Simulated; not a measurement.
# GaAs: the effect of target pressure

GaAs:

```xyz
4
Lattice="3.9936 0.0000 0.0000 -1.9968 3.4586 0.0000 0.0000 0.0000 6.5861" Properties=species:S:1:pos:R:3 pbc="T T T"
As    1.9968    1.1529    5.7564
As    0.0000    2.3057    2.4633
Ga    1.9968    1.1529    3.2929
Ga    0.0000    2.3057    6.5860
```

Measurements of this composition are mostly on another form, of space group No. 216.

Alike in all runs:

| Item | Value |
| --- | --- |
| Program | unnamed code |
| Task | relaxation of cell and atoms |
| Functional | PBEsol |
| Potentials or basis | all-electron LAPW, scalar-relativistic |
| Basis error allowed | 0.002 eV/atom |
| k mesh | 8 × 8 × 4 |
| Occupations | fermi-dirac, width 0.05 eV |
| Spin | no spin polarisation |

Each run relaxes the cell or the atoms first.

Task: One run gave: relaxed volume 17.68 Å³/atom; gap on the mesh 0.86 eV. Which target pressure did it use?
A. 5 GPa
B. 30 GPa
C. 0 GPa
D. 10 GPa
E. 20 GPa

Result: B.

```tsv
target pressure	relaxed volume (Å³/atom)	gap on the mesh (eV)
0 GPa	22.66	0.43
5 GPa	21.27	0.79
10 GPa	20.25	0.93
20 GPa	18.75	0.97
30 GPa	17.68	0.86
```

Caveats: the volume moved by over 15 % (some runs).

A k mesh can miss the band edges.

Runs at the PBE level aren't shown here.

Run times: 5 timed runs behind this (PBEsol cell relaxation; inputs of 4 atoms) needed 80 s to 2.9 min of wall time each (median 2.3 min), on 2 threads of Arm Neoverse V1. Launch command: `dft run input.yaml --threads 2 --pin off --max-ram 8192MiB --backend cpu --events-out ev --progress --plain --runs-dir out`. The hosts were shared with other jobs. The program was a development build.
